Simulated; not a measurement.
# Ba2OsH6 in 5 trial structures

Ba2OsH6 was placed in 5 structures, taken from a database of computed structures, borrowed from other compounds or built from prototypes, and relaxed with PBEsol and then r2SCAN+rVV10, symmetry kept. Energies are static, from a final single point; gaps are the least over its mesh and special points. Computed values for non-magnetic cells; some structures come from databases, others from prototypes and may be hypothetical.

```csv
start,ends in,volume (Å³/atom),"energy, r2SCAN+rVV10 (meV/atom)","gap, r2SCAN+rVV10 (eV)",shaken (PBEsol)
Yb2Ge6Pd type (No. 38),Amm2,12.46,593,metal,not tested
Ce2Ge6Pd type (No. 38),Amm2,12.46,593,metal,not tested
In2Ni6C type (No. 123),P4/mmm,12.92,304,0.36,not tested
Ti2Si6Mo type (No. 21),C222,16.99,711,metal,not tested
database cell Fm-3m (9 atoms),Fm-3m,14.26,0,2.20,not tested
```
Energies count from the lowest cell; the last column tells what a randomly displaced small cell does when relaxed without symmetry, which tests only the distortions that fit it.

Of the symmetric cells the lowest is the one started from database cell Fm-3m (9 atoms), which ends in Fm-3m (No. 225), 304 meV an atom below the next (In2Ni6C type (No. 123)). Other structures, not tried here, could lie lower.

The start from Ce2Ge6Pd type (No. 38) relaxes into the same structure as Yb2Ge6Pd type (No. 38).

The cells in order of energy (the first three):
- database cell Fm-3m (9 atoms): Fm-3m, 14.26 Å³ an atom. Ba has 12 H at 2.84 Å; H has 1 Os at 1.73 Å and 4 Ba at 2.84 Å; Os has 6 H at 1.73 Å.
- In2Ni6C type (No. 123): P4/mmm, 12.92 Å³ an atom. Ba has 12 H at 2.57–3.03 Å; H has 1 Os at 1.71 Å and 4 H at 2.54 Å and 4 Ba at 2.73 Å; H has 2 Os at 1.87 Å and 8 H at 2.54–2.65 Å and 4 Ba at 3.03 Å; H has 4 Ba at 2.57 Å and 4 H at 2.65 Å; Os has 6 H at 1.71–1.87 Å.
- Yb2Ge6Pd type (No. 38): Amm2, 12.46 Å³ an atom. Around Ba lie 8 H at 2.54–2.87 Å; around Ba lie 10 H at 2.63–2.86 Å; around H lie 1 H at 1.52 Å and 2 Os at 1.85 Å and 2 Ba at 2.63 Å; around H lie 1 H at 1.52 Å and 2 Os at 1.97 Å and 2 Ba at 2.56 Å; around H lie 6 Ba at 2.86–2.87 Å; around H lie 1 Os at 1.72 Å and 4 Ba at 2.64 Å; around H lie 1 H at 1.43 Å and 2 Os at 2.01 Å and 2 Ba at 2.54 Å; around H lie 1 H at 1.43 Å and 2 Os at 1.89 Å and 2 Ba at 2.63 Å (further sites aren't listed).

The lowest symmetric cell:
```
CELL_PARAMETERS angstrom
0.00000 4.00395 4.00395
4.00395 0.00000 4.00395
4.00395 4.00395 0.00000
ATOMIC_POSITIONS crystal
Ba 0.75000 0.75000 0.75000
Ba 0.25000 0.25000 0.25000
H 0.78358 0.78358 0.21642
H 0.21642 0.78358 0.21642
H 0.78358 0.21642 0.21642
H 0.21642 0.21642 0.78358
H 0.78358 0.21642 0.78358
H 0.21642 0.78358 0.78358
Os 0.00000 0.00000 0.00000
```

No spin-orbit coupling is included; it can move band edges with weight on the heavy atoms by tenths of an eV.

Wall times with 9 atoms in the input: r2SCAN+rVV10 single point (5 runs), 4.2 to 61 s each; PBEsol relaxation (5 runs), 3.2 s to 3.4 min each; r2SCAN+rVV10 relaxation (5 runs), 16 s to 3.5 min each. They ran on 4 threads of various Arm Neoverse processors. Launch command: `dft run input.yaml --threads 4 --pin off --max-ram 4608MiB --backend cpu --events-out ev --progress --plain --runs-dir out`. The times give a sense of scale, and aren't a controlled comparison. The hosts were shared, and the program was a development build.
